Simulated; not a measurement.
Task: band-curvature effective masses by finite differences of SnS, space group P-1, with the DFT code, driven from Python. Give the script and its output. Use (first run): LDA, PAW, the default cutoff (420 eV here), 4×4×2 k-points, fixed occupations.

```cif
data_structure
_symmetry_space_group_name_H-M 'P 1'
_symmetry_Int_Tables_number 1
_cell_length_a 4.0866
_cell_length_b 4.0892
_cell_length_c 10.9562
_cell_angle_alpha 81.934
_cell_angle_beta 89.344
_cell_angle_gamma 89.991
_cell_volume 181.26
loop_
_atom_site_label
_atom_site_type_symbol
_atom_site_fract_x
_atom_site_fract_y
_atom_site_fract_z
_atom_site_occupancy
Sn1 Sn 0.25771 0.30376 0.36562 1
Sn2 Sn 0.74229 0.69624 0.63438 1
S1 S 0.24691 0.21235 0.60038 1
S2 S 0.75309 0.78765 0.39962 1
```

`run_mass.py`:
```python
"""Effective masses of SnS by finite differences."""

import warnings

import dft as az
from ase import Atoms
import numpy as np

warnings.simplefilter("ignore", az.DeckWarning)

atoms = Atoms(
    ["Sn", "Sn", "S", "S"],
    scaled_positions=[
        (0.25771, 0.30376, 0.365622),
        (0.74229, 0.69624, 0.634378),
        (0.246912, 0.212354, 0.600382),
        (0.753088, 0.787646, 0.399618),
    ],
    cell=[
        (4.086628, 0.0, 0.0),
        (0.000636, 4.089161, 0.0),
        (0.125478, 1.537348, 10.847125),
    ],
    pbc=True,
)
crystal = az.Crystal.from_ase(atoms)

base = (
    crystal.calculation()
    .functional("lda")
    .kpoints(spacing=0.4)
    .pseudopotentials("paw")
    .occupations("fixed")
)
# find the band extrema among the mesh points first
res = base.band_table().run(threads=1)
summary = res.report
levels = np.array(summary["eigenvalues_ev"])
filled = round(summary["n_electrons"] / 2)
edges = {"top filled band": (filled - 1, levels[:, filled - 1].argmax()), "lowest empty band": (filled, levels[:, filled].argmin())}
gap = levels[:, filled].min() - levels[:, filled - 1].max()
print(f"gap on the mesh {gap:.3f} eV")
if gap <= 0.05:
    print("no gap: band-edge masses have no meaning here")
    edges = {}
reciprocal = 2 * np.pi * np.linalg.inv(res.lattice.cell_ang).T
step = 0.04  # 1/A

# m/m_e = (hbar^2/m_e) / (d2E/dk2), with hbar^2/m_e = 7.61996 eV A^2
pairs = [(0, 1), (0, 2), (1, 2)]
moves = [sign * axis for axis in np.eye(3) for sign in (-1, 1)]
moves += [s1 * np.eye(3)[i] + s2 * np.eye(3)[j] for i, j in pairs for s1 in (1, -1) for s2 in (1, -1)]
for name, (band, index) in edges.items():
    together = int(np.sum(np.abs(levels[index] - levels[index, band]) < 2e-3))
    print(name, "at k =", np.round(summary["kpoints_frac"][index], 4), f"E = {levels[index, band]:.4f} eV, degeneracy {together}")
    centre = np.array(summary["kpoints_frac"][index]) @ reciprocal
    points = [centre] + [centre + step * move for move in moves]
    table = base.band_structure(points, intervals=1, cartesian=True).run(threads=1).band_structure().channels[0].eigenvalues_ev
    if together > 1:
        level = np.flatnonzero(np.abs(levels[index] - levels[index, band]) < 2e-3)
        along = (table[1, level] + table[2, level] - 2 * table[0, level]) / step ** 2
        print("  degenerate level, no single mass tensor; masses of its branches along x:", np.round(7.61996 / along, 3), "m_e")
        continue
    e = table[:, band]
    hessian = np.diag((e[1:7:2] + e[2:7:2] - 2 * e[0]) / step ** 2)
    for (i, j), (pp, pm, mp, mm) in zip(pairs, e[7:].reshape(3, 4)):
        hessian[i, j] = hessian[j, i] = (pp - pm - mp + mm) / (4 * step ** 2)
    curvatures, axes = np.linalg.eigh(hessian)
    slope = (e[2:7:2] - e[1:7:2]) / (2 * step)
    print("  slope (eV A):", np.round(slope, 3) + 0.0, "" if np.abs(slope).max() < 0.05 else "- no extremum here, so these are local curvatures and no band-edge masses")
    for curvature, axis in zip(curvatures, axes.T):
        print(f"  principal mass {7.61996 / curvature:8.3f} m_e along", np.round(axis, 2) + 0.0)
```

`python run_mass.py` gives:
```text
gap on the mesh 1.450 eV
top filled band at k = [0. 0. 0.] E = 1.8533 eV, degeneracy 1
  slope (eV A): [0. 0. 0.]
  principal mass   -1.092 m_e along [ 0.11 -0.99  0.  ]
  principal mass   -1.095 m_e along [-0.99 -0.11  0.  ]
  principal mass  -26.484 m_e along [0. 0. 1.]
lowest empty band at k = [ 0.   0.  -0.5] E = 3.3035 eV, degeneracy 1
  slope (eV A): [0. 0. 0.]
  principal mass    1.011 m_e along [0. 0. 1.]
  principal mass    0.895 m_e along [-0.98 -0.19  0.  ]
  principal mass    0.894 m_e along [ 0.19 -0.98  0.  ]
```

Reading the output:
- Total energies depend on the potentials; only differences at equal settings carry meaning. A total without «per atom» is that of the cell as typed.
- Semilocal gaps usually lie well under measured ones.
- The computed bands are complete only to about 2.6 eV above the Fermi level.
- This cell is a computed structure, which may not be the phase found in nature.
- Gaps and levels are Kohn-Sham values on a finite set of k-points, without spin-orbit coupling.
- The masses are finite-difference curvatures at extrema found on a coarse mesh, which needn't be the true band edges; a step that is long against the gap makes them too heavy. Negative values are curvatures of valence bands (the hole mass is their size). Spin-orbit coupling is left out, and light masses scale with the Kohn-Sham gap.
- Wall time of the script: 34 s on 1 thread of Arm Neoverse N1, on a shared host, peak memory 0.47 GiB.

(Lines on the test bed's own set-up are left out of the output.)
